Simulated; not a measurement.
This input for EuAl₂Ga₂ was spoiled on purpose:

```yaml
crystal:
  lattice:
    - [-2.1465590403, 2.1465590403, 5.5144605215]
    - [2.1465590403, -2.1465590403, 5.5144605215]
    - [2.1465590403, 2.1465590403, -5.5144605215]
  atoms:
    - { symbol: Al, position: [0.75, 0.25, 0.5] }
    - { symbol: Al, position: [0.25, 0.75, 0.5] }
    - { symbol: Eu, position: [0.0, 0.0, 0.0], spin: 7.0 }
    - { symbol: Ga, position: [0.6135787, 0.6135787, 0.0] }
    - { symbol: Ga, position: [0.3864213, 0.3864213, 0.0] }
basis:
  ecutwfc: 420
  ecutrho_ratio: 4
kpoints:
  mp_grid: { grid: [10, 10, 10] }
hamiltonian:
  xc: pbe
scf:
  occupations: { method: fermi_dirac, width: 0.3 }
  n_extra_bands: 0
  max_iter: 75
output:
  forces: true
  stress: true
magnetization:
  spin_polarized: true
```

Launched as:
```sh
dft run input.yaml --threads 4 --pin off --max-ram 7168MiB --backend cpu --events-out ev --progress --plain --runs-dir out
```

Question: What is wrong with it?

Answer: Too few bands. Against the sound input: scf.n_extra_bands: 0; scf.occupations: {"method": "gaussian", "width": 0.05} → {"method": "fermi_dirac", "width": 0.3} (the cap on iterations is only a precaution).

What the program printed:

```
Error: inconsistent input (scf.n_extra_bands): n_bands = 25 cannot host the net starting moment |Σ_I m_I| = 7.0000 μB: with N_el = 49 the majority spin channel must hold (N_el + |M|)/2 = 28.0000 electrons at no more than one per band — at least 28 bands (25 bands cap the reachable moment at 2·n_bands − N_el = 1.0000 μB); raise scf.n_extra_bands until at least 28 bands are solved (omitted, it auto-derives to 37)
```

The input was refused before any iteration. It ran for 0.06 s on 4 threads of Intel(R) Xeon(R) 6975P-C (Granite Rapids) (shared host), peak memory 0.094 GiB. The run before the change (PBE, 420 eV, 10×10×10 mesh) gave:

| run | P (GPa) | gap on the mesh (eV) | cell moment (μB) | largest force component (eV/Å) |
| --- | --- | --- | --- | --- |
| sound | 0.0 | metal | 6.98 | 0.001 |

The two runs also differ in their start: the sound one had the moments 0.00, 0.00, 7.45, 0.00, 0.00 μB typed, and went on from the state of an earlier run.

The chain of runs began from a structure of the Materials Project database, expanded in volume; all values here are this work's own. Such entries can be computed or ordered models and not known phases.

Of that run: Without a U the 4f levels of Eu lie too near the Fermi level, so their share of the states there, and what hangs on it, is overstated. The run wasn't fully tested for a lower electronic state.
